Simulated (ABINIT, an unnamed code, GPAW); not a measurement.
# The band gap of HfS3

```cif
data_structure
_symmetry_space_group_name_H-M 'P2_1/m'
_symmetry_Int_Tables_number 11
_cell_length_a 5.1340
_cell_length_b 3.5989
_cell_length_c 9.1691
_cell_angle_alpha 90.000
_cell_angle_beta 97.557
_cell_angle_gamma 90.000
_cell_volume 167.94
loop_
_atom_site_label
_atom_site_type_symbol
_atom_site_symmetry_multiplicity
_atom_site_Wyckoff_symbol
_atom_site_fract_x
_atom_site_fract_y
_atom_site_fract_z
_atom_site_occupancy
Hf1 Hf 2 e 0.71442 0.25000 0.34864 1
S1 S 2 e 0.47284 0.75000 0.17805 1
S2 S 2 e 0.76230 0.75000 0.55190 1
S3 S 2 e 0.12427 0.25000 0.82182 1
```

The cell is a database's computed one, not the measured one.

| rung | level | program and potentials | cutoff (eV) | k mesh | core time | chip | band gap (eV) | notes |
| --- | --- | --- | --- | --- | --- | --- | --- | --- |
| LDA | LDA | unnamed code, all-electron LAPW, scalar-relativistic | - | 5 × 7 × 3 | 4.2 min | AMD EPYC 7R43 Zen 3 | 0.94 | - |
| GGA | PBEsol | unnamed code, all-electron LAPW, scalar-relativistic | - | 5 × 7 × 3 | 4.4 min | AMD EPYC 7R43 Zen 3 | 1.00 | - |
| meta-GGA | r2SCAN | GPAW, GPAW PAW data sets (gpaw-data 1.2.1) | 600 | 4 × 5 × 2 | - | AMD EPYC 7R43 Zen 3 | 1.47 | potentials made for PBE |
| LDA | LDA | ABINIT, JTH PAW LDA v2.0 | 544 | 5 × 7 × 3 | - | Arm Neoverse V1 | (a) | - |

Times are single runs on shared hosts, so they are rough; meshes, cutoffs and the tasks' sizes weigh on the time. Task: band structure. All rows: no spin polarisation. Gaps are the least found on the k mesh or the band path, and a mesh can miss the band edges. Meshes differ between rows, which moves values too. All levels ran on this one cell, unrelaxed unless noted. Meshes are those of the run's cell of 8 atoms unless a note names another. Runs on faulty files, with rough fits or with known faults for this quantity aren't shown. PBE isn't shown for this crystal. No row holds spin-orbit coupling.

Q: Estimate the value left out from the other rows.

A: (a) 0.95 eV.
